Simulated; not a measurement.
The system is CuI.

```xyz
4
Lattice="4.0902 0.0000 0.0000 0.0000 4.0902 0.0000 0.0000 0.0000 6.5515" Properties=species:S:1:pos:R:3 pbc="T T T"
I     0.0000    2.0451    4.8680
I     2.0451    0.0000    1.6835
Cu    0.0000    0.0000    0.0000
Cu    2.0451    2.0451    0.0000
```

Measurements of this composition are mostly on another form, of space group No. 216.

Base run:

* Program: an electronic-structure code
* Functional: PBE
* Potentials or basis: all-electron LAPW, scalar-relativistic
* Cutoff: 276 eV (chosen from the basis error)
* Basis error allowed: 0.001 eV/atom
* k mesh: 7 × 7 × 4
* Occupations: fermi-dirac, width 0.05 eV
* Spin: no spin polarisation

Its results: band gap on the k mesh 1.61 eV, direct; pressure 1.3 GPa; largest force 0.148 eV/Å.

Q: The run is repeated on the same cell with these changes: functional from PBE to r2SCAN; basis error allowed from 0.001 eV/atom to 0.002 eV/atom. What comes out?

A: Band gap on the k mesh 2.09 eV, direct; pressure 0.2 GPa; largest force 0.006 eV/Å.

Caveats: spin-orbit coupling is left out, which moves the levels of the heavy elements; this functional lacks dispersion, which binds the layers, so the pressure and a relaxed spacing across them are unreliable (some runs).

Wall time of the runs with 4 atoms in the input: PBE single point, 25 s on 2 threads of Arm Neoverse V2; r2SCAN band structure, 56 s on 2 threads of Arm Neoverse V1. Each time covers all that its run computed. The hosts were shared, and the program was a development build.
